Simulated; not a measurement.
SnC2O4: field gradients at two levels of theory

Cell: a computed structure from the Materials Project (it need not be an observed phase), atoms as given.

Space group C2/c (No. 15); a = 10.5613, b = 5.7992, c = 8.5011 Å, β = 125.19°.

| site | Wyckoff | site symmetry | x | y | z |
| --- | --- | --- | --- | --- | --- |
| Sn | 4e | 2 | 0.5000 | 0.3983 | 0.2500 |
| C | 8f | 1 | 0.3013 | 0.2049 | 0.4684 |
| O7 | 8f | 1 | 0.5699 | 0.6920 | 0.4627 |
| O11 | 8f | 1 | 0.2520 | 0.0368 | 0.3541 |

One atom of each set is listed; the run and its k-mesh use a cell of 14 atoms with edges of 6.02, 6.02, 8.50 Å.

First run. The numbers come from a DFT calculation (PBE, plane waves and PAW, scalar-relativistic, 420 eV cutoff, Γ-centred 6×6×5 k-points, Fermi–Dirac smearing 0.05 eV).

```tsv
site	V_zz (10²¹ V/m²)	η
Sn	-18.76	0.56
C	3.20	0.41
O7	9.53	0.97
O11	-11.26	0.50
```

Second run. The same atoms and settings, except that the functional is r2SCAN and the cutoff is 500 eV.

Task: Given the first result, estimate the second.

Result: 

| site | V_zz | η | change of V_zz |
| --- | --- | --- | --- |
| Sn | -19.90 | 0.49 | -1.14 |
| C | 3.64 | 0.33 | +0.44 |
| O7 | 9.99 | 0.96 | +0.46 |
| O11 | -11.72 | 0.51 | -0.46 |

The largest change of V_zz is on Sn, from -18.76 to -19.90. In per cent, |V_zz| changes by +6 on Sn, +14 on C, +4 to +5 on O (all sites that start above 0.5). Isomer shifts (Sn against SnO₂, from the density at the nucleus and a line fitted to measured compounds for each functional; the lines scatter by about 0.1 mm/s, so smaller changes between functionals mean little): Sn 3.70 → 3.66 mm/s.

Without spin–orbit coupling (the program notes it for Sn) the gradients can shift by some per cent, and by up to a factor of two, as the program warns.
For the first run: The largest force is 0.3 eV/Å, so the atoms aren't at the calculated equilibrium and relaxing them would move these values.
For the second run: At this cell the principal stresses reach 5 GPa in size with r2SCAN, which can matter for small gradients. The largest force is 0.9 eV/Å, so the atoms aren't at the calculated equilibrium and relaxing them would move these values. With these PAW files V_zz is typically within 2 to 3 % of all-electron values, but misses above 10 % occur on Sn.

Of two timed runs behind this (inputs of 14 atoms), the shorter took 50 s of wall time and the longer 1.8 min, on one thread of Arm Neoverse V2. Launch command: `dft run input.yaml --threads 1 --pin off --max-ram 2560MiB --backend cpu --events-out ev --progress --plain --runs-dir out`. The hosts were shared, and the program was a development build.
